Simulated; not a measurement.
The calculation used DFT PBEsol, scalar-relativistic, plane waves, PAW. Settings: cutoff 420 eV, Γ-centred meshes no coarser than 0.19 Å⁻¹ for metals and 0.3 Å⁻¹ for insulators (2π included), Gaussian smearing.

Temperature and zero-point effects are left out. Larger cells and other orderings weren't all tried, so the list isn't exhaustive. The k mesh leaves about 4 meV/atom of noise in metals. No run is spin-polarised.

18 distinct structures were compared, and 4 of them are shown here.

(1) Which of these relaxed structures of Cr is the lowest in energy?
A.

Space group I4/mmm (No. 139). a = 2.332 Å, b = 2.332 Å, c = 4.193 Å, α = 90.00°, β = 90.00°, γ = 90.00°
```
atom  site  symmetry       x       y       z
  Cr    2a     4/mmm  0.0000  0.0000  0.0000
```

B.

Space group P6/mmm (No. 191). a = 2.494 Å, b = 2.494 Å, c = 2.192 Å, α = 90.00°, β = 90.00°, γ = 120.00°
```csv
atom,site,symmetry,x,y,z
Cr,1a,6/mmm,0.0000,0.0000,0.0000
```

C.

Space group R-3m:H (No. 166). a = 2.467 Å, b = 2.467 Å, c = 19.592 Å, α = 90.00°, β = 90.00°, γ = 120.00°
| atom | site | symmetry | x | y | z |
| --- | --- | --- | --- | --- | --- |
| Cr | 3a | -3m | 0.0000 | 0.0000 | 0.0000 |
| Cr | 6c | 3m | 0.0000 | 0.0000 | 0.2224 |

D.

Space group Im-3m (No. 229). a = 2.814 Å, b = 2.814 Å, c = 2.814 Å, α = 90.00°, β = 90.00°, γ = 90.00°
```
atom  site  symmetry       x       y       z
  Cr    2a      m-3m  0.0000  0.0000  0.0000
```

## Answers

(1) D. The Im-3m (No. 229) one; the nearest of the others lies 279 meV/atom higher.

Run times: 27 of the runs behind this (PBEsol cell relaxation) took 2.6 s to 8.6 min of wall time each (median 31 s), on 1 to 4 threads of various Arm Neoverse and Intel Xeon processors (where recorded). Some hosts were shared with other jobs. The program was a development build.
